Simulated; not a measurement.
Runs of the program on CdO2. Symmetry: P-3m1, No. 164, trigonal system. Conventional cell: a = 3.476 Å, b = 3.476 Å, c = 4.148 Å, α = 90.00°, β = 90.00°, γ = 120.00°. Cd (site symmetry -3m) has 6 O at 2.25 Å as nearest neighbours. O (site symmetry 3m) has 3 Cd at 2.25 Å as nearest neighbours. The cell comes from a database or a generator and needn't be the stable form of this composition.

```csv
level,potentials or basis,spin,k mesh,pressure (GPa),largest force (eV/Å)
PBEsol,"all-electron LAPW, scalar-relativistic",off,7 × 7 × 5,-10.5,0.30
PBEsol,"all-electron LAPW, scalar-relativistic",off,9 × 9 × 7,-10.5,0.31
r2SCAN,"all-electron LAPW, scalar-relativistic",off,9 × 9 × 7,(a),0.25
LDA,"all-electron LAPW, scalar-relativistic",off,9 × 9 × 7,-14.9,(b)
PBEsol,"all-electron LAPW, relativistic spinors","SOC, no magnetisation",7 × 7 × 5,-10.6,0.31
```

Alike in all rows: task band structure; cell as given; cutoff (eV) 311; smearing fermi-dirac 0.05 eV; basis error allowed 0.002 eV/atom.

Problem. Estimate the missing entries.

Solution. (a) -9.8; (b) 0.49.

Caveats: the k mesh is thin for a metal, which can move the energy by tens of meV per atom (some runs).

Time and hardware: 5 timed runs behind this (inputs of 3 atoms) needed 6.4 to 39 s of wall time each (median 13 s), on 2 threads of Intel Xeon 6975P-C (Granite Rapids) or Intel Xeon Platinum 8488C (Sapphire Rapids). The hosts were shared, so the times are rough. The program was a development build.
